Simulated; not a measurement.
# Mn₂N, space group P-3m1: a comparison of magnetic orders

With the DFT code, driven from Python.

Notebook, run cell by cell (the value of a cell's last expression is shown):

In [1]:
```python
import dft as az
import numpy as np
from tabulate import tabulate
```

In [2]:
```python
def count_gap(report):
    # lowest empty less highest filled band, counting bands; zero where they overlap
    return max(report.get("gap_by_band_count_ev") or 0.0, 0.0)
```

In [3]:
```python
CELL = [
    (2.824272, 0.0, 0.0),
    (-1.412136, 2.445891, 0.0),
    (0.0, 0.0, 4.401665),
]
ATOMS = [
    ("Mn", (1 / 3, 2 / 3, 0.245161)),
    ("Mn", (2 / 3, 1 / 3, 0.754839)),
    ("N", (0.0, 0.0, 0.5)),
]
```

In [4]:
```python
def ordered(moments):
    crystal = az.Crystal(lattice=az.Lattice.of(CELL))
    for (symbol, position), moment in zip(ATOMS, moments):
        crystal = crystal.atom(symbol, position, moment=moment or None)
    return crystal
```

In [5]:
```python
orders = {
    "FM": [4, 4, 0],
    "AFM": [4, -4, 0],
}
```

In [6]:
```python
rows = []
for label, moments in orders.items():
    model = ordered(moments).calculation()
    model = model.functional("LDA").pseudopotentials("paw")
    model = model.basis(380).kpoints(9, 9, 5)
    model = model.occupations("cold", width=0.01)
    model = model.hubbard("Mn", "d", u_eff=2.0)
    model = model.mixing("broyden", beta=0.5).scf(tolerance=1e-07, algorithm="density_mixing")
    model = model.spin("collinear")
    model = model.band_table()
    report = model.run().report
    rows.append((label, report["free_energy_ev"], report["magnetization_mub"], report["absolute_magnetization_mub"], max(abs(m) for m in report["site_moments_mub"]), count_gap(report)))
    print(label, "site moments:", [round(m, 2) for m in report["site_moments_mub"]])
```
```text
DeckWarning: basis.ecutwfc = 380 eV is below the records' recommended 420 eV, and the density's cutoff is lower with it unless basis.ecutrho_ratio is high enough to keep the records' density cutoff: compare with a run at a higher cutoff
FM site moments: [2.5, 2.5, -0.15]
AFM site moments: [2.85, -2.85, -0.0]
```

In [7]:
```python
plain = (
    ordered([0] * len(ATOMS)).calculation()
    .functional("LDA")
    .pseudopotentials("paw")
    .basis(380)
    .kpoints(9, 9, 5)
    .occupations("cold", width=0.01)
    .hubbard("Mn", "d", u_eff=2.0)
    .mixing("broyden", beta=0.5)
    .scf(tolerance=1e-07, algorithm="density_mixing")
    .band_table()
)
report = plain.run().report
rows.append(("NM", report["free_energy_ev"], 0.0, 0.0, 0.0, count_gap(report)))
```

In [8]:
```python
lowest = min(row[1] for row in rows)
rows = [(row[0], 1000 * (row[1] - lowest) / 2, *row[2:]) for row in sorted(rows, key=lambda row: row[1])]
print(tabulate(rows, headers=["order", "meV/magnetic atom", "net muB", "absolute muB", "largest site muB", "gap by band count eV"], floatfmt=".4f", tablefmt="simple"))
print("lowest of these starts:", rows[0][0])
```
```text
order      meV/magnetic atom    net muB    absolute muB    largest site muB    gap by band count eV
-------  -------------------  ---------  --------------  ------------------  ----------------------
FM                    0.0000     5.4246          5.8225              2.5015                  0.0000
AFM                  86.0310    -0.0000          6.7393              2.8476                  0.0000
NM                 1017.7494     0.0000          0.0000              0.0000                  0.0000
lowest of these starts: FM
```

In order of energy: ferromagnetic (+0.0 meV an atom, largest site moment 2.50 μB), antiferro- or ferrimagnetic (+57.4 meV an atom, largest site moment 2.85 μB) and non-magnetic (+678.5 meV an atom, largest site moment 0.00 μB). These are the states reached from the starts typed.

Reading the output:
- The settings weren't tested for convergence.
- The cutoff lies under the one recommended for these potentials.
- Other magnetic orders than the one started from may lie lower.
- U, its shell and the double counting are chosen to explore, and aren't derived for this compound.
- For a metal this k-point mesh is coarse: on a finer one energies can move by several to tens of meV an atom and pressures by half a GPa or more, differences at one mesh by less.
- A gap by band count of zero or less means overlapping bands, a metal, and at an odd count of electrons it is no gap at all.
- The structure comes from a database of computed cells and needn't be a stable or known phase.
- Levels are Kohn-Sham eigenvalues on this mesh.
- Warnings are shown shortened and without file and line.
- Each row is the state reached from that start at the given structure, not necessarily the lowest of its order; other orders weren't tried.
- Run time: 34 s on 1 thread of Arm Neoverse V1, on a shared host, peak memory 0.45 GiB.
